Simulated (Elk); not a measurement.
GaP under changes of volume

One of the cells (20.240 Å³/atom); the others are scaled copies at fixed shape and fractional positions:

```
Ga P
1.0
     0.00000    2.72525    2.72525
     2.72525    0.00000    2.72525
     2.72525    2.72525    0.00000
Ga P
1 1
Direct
  0.00000 0.00000 0.00000
  0.75000 0.75000 0.75000
```

- Program: Elk 11.2.3 (patched build)
- Functional: LDA
- Potentials or basis: APW+lo converged
- rgkmax: 10
- k mesh: 8 × 8 × 8
- Occupations: fermi-dirac, width 0.05 eV
- Spin: no spin polarisation

```tsv
volume (Å³/atom)	energy over the lowest point (meV/atom)	gap on the mesh (eV)
19.026	4.56	1.37
19.431	0.00	1.42
19.836	0.37	1.46
20.240	5.14	1.49
20.645	13.83	1.44
21.050	26.04	1.29
21.455	?	?
```

What does the run at 21.455 Å³/atom give?

Energy over the lowest point 41.37 meV/atom; gap on the mesh 1.13 eV.

Worked out: A Birch-Murnaghan fit of order 3 (a polynomial in V^(-2/3)) to the other rows has its minimum at 19.60 Å³/atom with B0 = V·E''(V) = 90 GPa and B' = 4.5. It gives 41.38 meV/atom at 21.455 Å³/atom, against the run's 41.37. A parabola through the other rows of the gap, of slope -8.63 eV per unit of ln V there, extrapolates to 1.17 eV, against the run's 1.13.

Energies are extrapolated to zero smearing.

Caveats: some core charge leaks from the spheres.

A mesh can miss the band edges. Spin-orbit coupling on Ga is left out.

Cost: 7 timed runs behind this (LDA equation of state; inputs of 2 atoms) took 2.3 to 2.7 min of wall time each (median 2.4 min), on 2 threads of Arm Neoverse V2. Launch command: `OMP_NUM_THREADS=2 elk`. The hosts were shared with other jobs, which can slow a run.
